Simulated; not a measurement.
# LDA, PBE, PBEsol and r²SCAN on CdAg

```
Cd Ag
1.0
     3.33000    0.00000    0.00000
     0.00000    3.33000    0.00000
     0.00000    0.00000    3.33000
Cd Ag
1 1
Cartesian
  1.6650 1.6650 1.6650
  0.0000 0.0000 0.0000
```

Atom numbers follow the list: Cd1, Ag2.

The cell is COD entry 9008796, as deposited and not checked against the literature; nothing was relaxed.

One fixed cell is solved with several functionals by frozen-core PAW, scalar-relativistically. A positive pressure means that the functional wants a larger cell.

The PAW files were made with PBE; their cores are remade for each functional.

Settings: a Γ-centred 10×10×10 k mesh, Fermi–Dirac smearing of 0.03 eV, cutoff 420 eV, no spin polarisation.

Cutoffs: PBE 420 eV, LDA 420 eV, PBEsol 420 eV, r²SCAN 500 eV.

(1) One of the runs gave P (GPa) = -5.85, lowest level at Γ above −25 eV, from the valence-band top or, without a gap, the Fermi level (eV) = -9.40. Which setting was it?
A. r²SCAN
B. PBE
C. PBEsol
D. LDA

## Answers

(1) D. The full set:
| setting | P (GPa) | lowest level at Γ above −25 eV, from the valence-band top or, without a gap, the Fermi level (eV) |
| --- | --- | --- |
| PBE | 4.26 | -9.50 |
| LDA | -5.85 | -9.40 |
| PBEsol | -1.84 | -9.41 |
| r²SCAN | 1.14 | -10.02 |

Time and hardware: 4 timed runs behind this (inputs of 2 atoms) took 3.6 to 17 s of wall time each, on one thread (processor not recorded). The program was a development build.
